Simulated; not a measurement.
# WN: relaxation and properties, part 3 of 3

This session takes WN and sets out to find the equilibrium cell, see whether it has a gap, which orbitals make up the states near it and how charge is shared and compare with the cell as listed.

DFT PBE, scalar-relativistic, plane waves, PAW.

## (4) Relaxing cell and atoms

File input.yaml:

```yaml
crystal:
  lattice:
    - [0.0, 2.1756973525, 2.1756973525]
    - [2.1756973525, 0.0, 2.1756973525]
    - [2.1756973525, 2.1756973525, 0.0]
  atoms:
    - { symbol: W, position: [0.0, 0.0, 0.0] }
    - { symbol: "N", position: [0.5, 0.5, 0.5] }
basis:
  ecutwfc: 420
kpoints:
  mp_grid: { grid: [16, 16, 16] }
hamiltonian:
  xc: pbe
scf:
  occupations: { method: gaussian, width: 0.1 }
output:
  forces: true
  stress: true
  eigenvalues: true
relax:
  adjacent_minimum: "off"
  f_tol: 0.005
  max_steps: 80
  cell: { stress_tol: 0.05 }
```

Launch:

```sh
> dft run input.yaml --threads 1 --pin off --max-ram 2560MiB --backend cpu --events-out ev --progress --plain --runs-dir out
```

What it wrote (excerpt; [...] marks lines left out):

```text
Warning: RAYON_NUM_THREADS=1 ignored (pool sized by the plan → 1); use --threads N
[...]
Pseudopotentials: kind: paw
Pseudopotential: W, paw, valence charge 14, recommended cutoff 420 eV (normal), W.paw
Pseudopotential: N, paw, valence charge 5, recommended cutoff 420 eV (normal), N.paw
Functional definition: PBE
[...]
Crystal: 2 atoms, lattice volume = 20.598 Å³
[...]
  F+E_penalty+E_count = -10768.17209244 eV   max|allowed force component| = 5.259e-30 eV/Å   (the final SCF, on the basis selected at the relaxed cell)
  cell:  # Å, volume = 20.6098 Å³
    - [0.0, 2.1761104404145004, 2.1761104404145004]
    - [2.1761104404145004, -3.025377144531758e-35, 2.1761104404145004]
    - [2.1761104404145004, 2.1761104404145004, 3.7419138366576987e-34]
  atoms:
    - { symbol: W, position: [5.763028758376555e-38, -8.644543136889997e-38, -1.4407571893565705e-37] }
    - { symbol: N, position: [0.5, 0.5, 0.5] }
```

Wall time 13 s (1 thread of Arm Neoverse V1, shared host); peak memory 0.33 GiB.

Step by step:

```csv
step,energy from step 1 (eV/cell),largest force component (eV/Å),pressure (GPa),volume (Å³)
1,0.0000,0.0000,0.20,20.60
2,0.0000,0.0000,-0.06,20.61
3,0.0000,0.0000,0.00,20.61
4,0.0000,0.0000,0.00,20.61
```

Step 1 is the start. Step 4 repeats the geometry before it on a plane-wave basis chosen anew for that cell, so its energy need not be comparable with the rows above.

Lengths and angles in the start's conventional setting:

|  | before | after | change |
| --- | --- | --- | --- |
| a (Å) | 4.351 | 4.352 | 0.0 % |
| b (Å) | 4.351 | 4.352 | 0.0 % |
| c (Å) | 4.351 | 4.352 | 0.0 % |
| volume (Å³/atom) | 10.30 | 10.30 | +0.1 % |
| shortest distance (Å) | 2.176 | 2.176 | 0.0 % |
| space group (0.01 Å) | Fm-3m | Fm-3m | same |

Forces and stress were held to the start's 48 operations: a distortion of lower symmetry was not tested.

## (5) Static run: bands, density of states and charges

File input.yaml:

```yaml
crystal:
  lattice:
    - [0.0, 2.1761104404, 2.1761104404]
    - [2.1761104404, 0.0, 2.1761104404]
    - [2.1761104404, 2.1761104404, 0.0]
  atoms:
    - { symbol: W, position: [0.0, 0.0, 0.0] }
    - { symbol: "N", position: [0.5, 0.5, 0.5] }
basis:
  ecutwfc: 420
kpoints:
  mp_grid: { grid: [16, 16, 16] }
  band_path:
    path:
      - [[0.0, 0.0, 0.0], [0.5, 0.0, 0.5], [0.625, 0.25, 0.625]]
      - [[0.375, 0.375, 0.75], [0.0, 0.0, 0.0], [0.5, 0.5, 0.5], [0.5, 0.25, 0.75], [0.5, 0.0, 0.5]]
    npoints: 14
hamiltonian:
  xc: pbe
scf:
  occupations: { method: gaussian, width: 0.1 }
  n_extra_bands: 6
output:
  forces: true
  stress: true
  eigenvalues: true
  populations: true
  dos: { projected: true, de: 0.02, nscf_kmesh: { grid: [24, 24, 24] } }
  bader: true
```

Launch:

```sh
> dft run input.yaml --threads 1 --pin off --max-ram 2560MiB --backend cpu --events-out ev --progress --plain --runs-dir out
```

What it wrote (excerpt; [...] marks lines left out):

```text
Warning: RAYON_NUM_THREADS=1 ignored (pool sized by the plan → 1); use --threads N
scf.n_extra_bands = 6 over 10 filled bands (N_el = 19.0): the run solves 16 bands
[...]
Pseudopotentials: kind: paw
Pseudopotential: W, paw, valence charge 14, recommended cutoff 420 eV (normal), W.paw
Pseudopotential: N, paw, valence charge 5, recommended cutoff 420 eV (normal), N.paw
Functional definition: PBE
[...]
Crystal: 2 atoms, lattice volume = 20.610 Å³
[...]
  k-point 0: bands = ["-52.9105", "-16.9402", "-16.9402", "-16.9402", "3.4453", "18.7083", "18.7083", "18.7083", "19.6630", "19.6630", "19.6630", "21.5838", "21.5838", "24.1562", "32.1166", "46.1281"]
[...]
--- Löwdin populations: 2 sites ---
  site symbol       q [e]
     0      W     13.1912
     1      N      5.7198
  spilling = 0.004680 (of n_electrons = 19.000000)
--- Bader charges: 2 sites ---
  site symbol  charge [e]  shift [e]
     0      W      1.6737     0.0030
     1      N     -1.6737     0.0030
  estimated error of the sums over rays = 5.0e-4 e
```

Wall time 23 s (1 thread of Arm Neoverse V1, shared host); peak memory 0.33 GiB.

Per atom:

| atom | Löwdin electrons | Bader charge (e) | Bader volume (Å³) |
| --- | --- | --- | --- |
| W1 | 13.19 | +1.67 | 11.4 |
| N2 | 5.72 | -1.67 | 9.2 |

bands.tsv at the labelled points (eV, zero at the Fermi level; the bands nearest the Fermi level):

```tsv
point	band 6	band 7	band 8	band 9	band 10	band 11	band 12	band 13
Γ	-4.05	-4.05	-4.05	-3.10	-3.10	-3.10	-1.18	-1.18
X	-7.22	-6.20	-4.99	-4.99	0.69	2.02	2.02	3.48
U	-8.25	-7.39	-6.69	-2.93	1.17	1.42	3.33	3.76
K	-8.25	-7.39	-6.69	-2.93	1.17	1.42	3.33	3.76
Γ	-4.05	-4.05	-4.05	-3.10	-3.10	-3.10	-1.18	-1.18
L	-10.93	-8.13	-8.13	0.60	0.60	1.07	3.58	6.42
W	-7.96	-7.37	-7.37	-0.95	-0.95	2.04	2.82	3.23
X	-7.22	-6.20	-4.99	-4.99	0.69	2.02	2.02	3.48
```

States per cell in windows of 1 eV, from dos.tsv and pdos.tsv (zero at the Fermi level):

```
from  to  total  W 5d  N 2p
  -8  -7   2.67  0.97  1.59
  -7  -6   1.14  0.46  0.65
  -6  -5   0.43  0.12  0.29
  -5  -4   0.22  0.10  0.12
  -4  -3   0.38  0.26  0.11
  -3  -2   0.59  0.45  0.12
  -2  -1   0.78  0.61  0.14
  -1   0   1.05  0.86  0.15
   0   1   1.85  1.54  0.23
   1   2   1.87  1.55  0.23
   2   3   0.86  0.53  0.13
   3   4   1.09  0.57  0.19
   4   5   0.91  0.39  0.22
   5   6   0.65  0.27  0.21
```

A further 12 or so states lie below the table's range.

## (6) The cell as listed, for comparison

File input.yaml:

```yaml
crystal:
  lattice:
    - [0.0, 2.065, 2.065]
    - [2.065, 0.0, 2.065]
    - [2.065, 2.065, 0.0]
  atoms:
    - { symbol: W, position: [0.0, 0.0, 0.0] }
    - { symbol: "N", position: [0.5, 0.5, 0.5] }
basis:
  ecutwfc: 420
kpoints:
  mp_grid: { grid: [18, 18, 18] }
hamiltonian:
  xc: pbe
scf:
  occupations: { method: gaussian, width: 0.1 }
output:
  forces: true
  stress: true
  eigenvalues: true
  populations: true
```

Launch:

```sh
> dft run input.yaml --threads 1 --pin off --max-ram 2560MiB --backend cpu --events-out ev --progress --plain --runs-dir out
```

What it wrote (excerpt; [...] marks lines left out):

```text
Warning: RAYON_NUM_THREADS=1 ignored (pool sized by the plan → 1); use --threads N
[...]
Pseudopotentials: kind: paw
Pseudopotential: W, paw, valence charge 14, recommended cutoff 420 eV (normal), W.paw
Pseudopotential: N, paw, valence charge 5, recommended cutoff 420 eV (normal), N.paw
Functional definition: PBE
[...]
Crystal: 2 atoms, lattice volume = 17.611 Å³
[...]
       -0.000000      79.296509       0.000000
        0.000000       0.000000      79.296509
  P = ⅓ Tr σ = 79.2965 GPa (792.965 kbar)
--- Band table (eV; the first three rows and the last of 195) ---
  k-point 0: bands = ["-48.6349", "-12.6040", "-12.6040", "-12.6040", "6.1908", "22.3754", "22.3754", "22.3754", "23.2428", "23.2428", "23.2428", "25.6583", "25.6583", "29.8004"]
[...]
--- Löwdin populations: 2 sites ---
  site symbol       q [e]
     0      W     13.2499
     1      N      5.6554
  spilling = 0.004981 (of n_electrons = 19.000000)
```

Wall time 3.7 s (1 thread of Arm Neoverse V1, shared host); peak memory 0.32 GiB.

Site by site:

| atom | Löwdin electrons |
| --- | --- |
| W1 | 13.25 |
| N2 | 5.66 |

## (7) What came out

What follows sums up all 3 parts. Changes of volume or cell count from the first structure of part 1.

| quantity | value |
| --- | --- |
| relaxed cell (conventional) | a = 4.352 Å, b = 4.352 Å, c = 4.352 Å, α = 90.00°, β = 90.00°, γ = 90.00° |
| space group (0.01 Å) | Fm-3m (No. 225) |
| volume | 10.30 Å³/atom |
| formation energy (elements from runs with the same settings, not shown) | +0.33 eV/atom |
| gap | none (metal) |
| states at the Fermi level | 1.35 per eV per cell |
| Bader charges | W +1.67, N -1.67 e |
| listed cell | 322.0 meV/atom above the relaxed cell, 79.3 GPa, gap none (metal) |

**Reading.** Relaxation raised the volume by 17.0 %. A change this large, from a start under high stress, points beyond the functional: the entry may be disordered, lack atoms or hold sites in another order than in this ordered cell, or the electronic state differs. It comes out metallic. Of the projected weight within 0.25 eV of the Fermi level, the largest part is W 5d (84 %). Charge transfer between the atoms is strong (Bader charges up to 1.7 e). Held at the listed cell, the crystal is under 79.3 GPa and lies 322.0 meV/atom higher. These runs have no spin-orbit coupling; with W it would split and shift bands. The final runs have no spin polarisation, so no magnetic state was tried and one may lie lower.
